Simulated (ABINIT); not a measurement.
Runs of ABINIT 10.8.3 (patched build) on BiClO. The structure is tetragonal, space group P4/nmm (No. 129). The conventional cell has a = 3.886 Å, b = 3.886 Å, c = 7.349 Å, α = 90.00°, β = 90.00°, γ = 90.00°. Bi (site symmetry 4mm) has 4 O at 2.31 Å as nearest neighbours. Cl (site symmetry 4mm) has 5 Bi at 3.06 to 3.50 Å and 4 O at 3.24 Å and 4 Cl at 3.50 Å as nearest neighbours. O (site symmetry -4m2) has 4 Bi at 2.31 Å as nearest neighbours. 

```csv
task,cell,k mesh,cutoff (eV),cell freedom (optcell),cutoff smearing ecutsm (Ha),optimiser (ionmov),force stop (Ha/bohr),fine-grid cutoff,mesh quality,gap on the mesh (eV),largest force (eV/Å)
relaxation of cell and atoms,relaxed,5 × 5 × 3,816,2,0.5,2,0.0005,1414.99 eV,not flagged,2.70,0.02
single point,as given,4 × 4 × 2,680,-,-,-,-,1278.94 eV,coarse,2.57,0.13
single point,as given,6 × 6 × 3,680,-,-,-,-,1278.94 eV,not flagged,2.67,0.14
single point,as given,3 × 3 × 2,680,-,-,-,-,1278.94 eV,coarse,(a),(b)
```

Alike in all rows: level LDA; potentials or basis JTH PAW LDA v2.0; no spin polarisation; smearing fermi-dirac 0.05 eV.

Estimate the missing entries.

(a) 2.54; (b) 0.16.

Caveats: some runs use coarse meshes; spin-orbit coupling is left out, which as a rule narrows the gap of such compounds by several tenths of an eV; an odd mesh through Γ misses points on the zone boundary, where band edges often lie (some runs).

A k mesh can miss the band edges, and the runs leave out spin-orbit coupling on Bi.

Not every run made on this cell is shown here.

Wall times with 6 atoms in the input: LDA single point (3 runs), 56 s to 3.5 min each on one thread of Arm Neoverse V1; LDA cell relaxation, 5.9 min on 4 MPI ranks of Intel Xeon 6975P-C (Granite Rapids). Launch command of the longest: `mpirun --bind-to none -np 4 abinit run.abi > log 2>&1`. This isn't a like-for-like benchmark. The hosts were shared, so the times are rough.
